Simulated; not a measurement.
# Debugging a calculation of AlNi3

The input below was meant for crystalline AlNi3, with PBEsol, plane waves and PAW.

```yaml
crystal:
  lattice:
    - [0.0, 2.8018887551, 2.8018887551]
    - [2.8018887551, 0.0, 2.8018887551]
    - [2.8018887551, 2.8018887551, 0.0]
  atoms:
    - { symbol: Al, position: [0.5, 0.5, 0.5] }
    - { symbol: Ni, position: [0.25, 0.25, 0.25] }
    - { symbol: Ni, position: [0.0, 0.0, 0.0] }
    - { symbol: Ni, position: [0.75, 0.75, 0.75] }
basis:
  ecutwfc: 420
kpoints:
  mp_grid: { grid: [14, 14, 14] }
hamiltonian:
  xc: pbesol
  hubbard: { sites: [{ species: Al, l: f, u_eff: 4.0 }] }
scf:
  occupations: { method: gaussian, width: 0.1 }
output:
  forces: true
  stress: true
  eigenvalues: true
```

Command:

```bash
dft run input.yaml --threads 1 --pin off --max-ram 2560MiB --backend cpu --events-out ev --progress --plain --runs-dir out
```

Output, shortened:

```text
Error: inconsistent input (hamiltonian.hubbard.sites[].l, hamiltonian.hubbard.sites[].shell): the file of Al doesn't list 4f, and it can't be added: PBE doesn't bind the shell 4f of the free atom, whose level lies at +1.02 eV. Type an atom or ion with it (hamiltonian.pseudopotentials.projection_atoms), take another file or name another shell
```

Question: Name the fault and the cure.

Answer: The fault is a Hubbard U on a shell that the atom lacks. The term needs an orbital to project on. The cure is the entry removed.

Fix:

```diff
 hamiltonian:
-  hubbard: { sites: [{ species: Al, l: f, u_eff: 4.0 }] }
```

Result of the mended run: a pressure of -0.74 GPa, no gap.

Time of the mended run: 8.9 s on 1 thread of Intel(R) Xeon(R) Processor @ 2.70GHz, on a shared host, peak memory 0.43 GiB.